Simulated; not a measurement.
Runs of the program on YS. The structure is cubic, space group Fm-3m (No. 225). Conventional cell: a = 5.487 Å, b = 5.487 Å, c = 5.487 Å, α = 90.00°, β = 90.00°, γ = 90.00°. Around Y (site symmetry m-3m) lie 6 S at 2.74 Å. S (site symmetry m-3m) has 6 Y at 2.74 Å as nearest neighbours.

```csv
task,level,k mesh,cutoff (eV),smearing,gap on the mesh (eV),pressure (GPa)
phonons,RPBE,6 × 6 × 6,203,gaussian 0.01 eV,none,-
band structure,PBEsol,8 × 8 × 8,192,fermi-dirac 0.05 eV,-,-1.4
single point,RPBE,8 × 8 × 8,192,gaussian 0.05 eV,none,(a)
band structure,LDA,8 × 8 × 8,191,fermi-dirac 0.05 eV,-,-3.8
band structure,r2SCAN,8 × 8 × 8,192,fermi-dirac 0.05 eV,-,2.3
```

Alike in all rows: potentials or basis all-electron LAPW, scalar-relativistic; no spin polarisation; cell as given; basis error allowed 0.001 eV/atom.

Task: Fill in the values left out.

Result: (a) 4.7.

Caveats: the k mesh is thin for a metal, which can move the energy by tens of meV per atom (some runs); a metal's response needs a denser mesh (some runs).

A k mesh can miss the band edges, and the runs leave out spin-orbit coupling on Y.

A gap of «none» marks a metal or a gap under the smearing width.

Runs at the PBE level aren't shown here.

Wall time of the runs: RPBE single point (2 atoms), 6.7 s; LDA band structure (2 atoms), 8.5 s; PBEsol band structure (2 atoms), 8.5 s; r2SCAN band structure (2 atoms), 11 s; RPBE phonon run, 42 s. They ran on one thread of Arm Neoverse V1 or Arm Neoverse V2. Each time covers all that its run computed. The hosts were shared with other jobs. The program was a development build.
